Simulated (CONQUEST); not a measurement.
Crystal: GaSb.

```
Sb Ga
1.0
     4.32608    0.00000    0.00000
     0.00000    4.32608    0.00000
     0.00000    0.00000    6.11800
Sb Ga
2 2
Direct
  0.49801 0.00391 0.74559
  0.99801 0.50391 0.24559
  0.00478 0.99357 0.00356
  0.50478 0.49357 0.50356
```

The cell isn't the ideal one: atoms moved at random, drawn with an rms of 0.05 Å.

Base run:

| Item | Value |
| --- | --- |
| Program | CONQUEST 1.3 |
| Functional | PBE |
| Potentials or basis | PseudoDojo NC PBE, SZ, grid cutoff 120 Ha |
| k mesh | 6 × 6 × 5 |
| Occupations | fermi-dirac, width 0.05 eV |
| Spin | no spin polarisation |

Its results: pressure 5.8 GPa; largest force 0.826 eV/Å.

**Question.** The run is repeated on the same cell with these changes: potentials or basis from PseudoDojo NC PBE, SZ, grid cutoff 120 Ha to PseudoDojo NC PBE, SZ, linear scaling with L range 14 bohr, grid cutoff 120 Ha; occupations from fermi-dirac, width 0.05 eV to none (density matrix without k points). What comes out?

**Answer.** Pressure 18.9 GPa; largest force 1.112 eV/Å.

Caveats: the atomic basis is small; the basis of atomic orbitals isn't converged, which shifts pressures, moduli and gaps; the box holds several primitive cells, so bands are folded and the points are those of the box's own zone (some runs); the density matrix is cut off at a finite range, which raises the energy and shifts forces and pressure (some runs).

Run times: of two timed runs behind this (PBE single point), the shorter took 21 s of wall time and the longer 3.1 min, on one thread of Intel Xeon Platinum 8488C (Sapphire Rapids). Launch command: `OMP_NUM_THREADS=1 Conquest`. The hosts were shared with other jobs.
